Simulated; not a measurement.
CaAs2Pd2: the effect of dispersion

Crystal: CaAs2Pd2.

```
CELL_PARAMETERS angstrom
-2.15490 2.15490 5.11336
2.15490 -2.15490 5.11336
2.15490 2.15490 -5.11336
ATOMIC_POSITIONS crystal
Pd 0.25000 0.75000 0.50000
Pd 0.75000 0.25000 0.50000
As 0.62025 0.62025 0.00000
As 0.37975 0.37975 0.00000
Ca 0.00000 0.00000 0.00000
```

The cell is a database's computed one.

Alike in all runs:

* Program: an electronic-structure code
* Task: relaxation of cell and atoms
* Functional: r2SCAN
* Potentials or basis: built-in PAW
* Cutoff: 500 eV (not typed: the program's choice for these potentials)
* k mesh: 9 × 9 × 9
* Occupations: fermi-dirac, width 0.05 eV
* Spin: no spin polarisation

Each run relaxes the cell or the atoms first.

```tsv
dispersion	relaxed volume (Å³/atom)	relaxed volume (Å³/atom)
none	?	?
D3(BJ)	18.52	18.52
D3(BJ)-ATM	18.65	18.65
D4	18.71	18.71
rVV10	18.67	18.67
```

Q: What does the run with dispersion none give?

A: Relaxed volume 18.91 Å³/atom; relaxed volume 18.91 Å³/atom.

Caveats: the plane-wave basis is chosen anew once the cell has moved, so the energies of steps on either side of that aren't comparable; the PAW data sets come from PBE, with cores solved anew for the run's functional, which leaves a small shift of forces and pressure; pairwise dispersion overbinds metals, which lowers pressure and volume (some runs); the dispersion damping was fitted for another functional or another form of the correction (some runs).

Cost: 5 timed runs behind this (inputs of 5 atoms) needed 87 s to 2.1 min of wall time each (median 98 s), on 2 threads of Arm Neoverse V2. Among them: r2SCAN cell relaxation, 87 s; r2SCAN+D4 cell relaxation, 98 s; r2SCAN+D3(BJ) cell relaxation, 98 s. Each time covers all that its run computed. The hosts were shared, so the times are rough. The program was a development build.
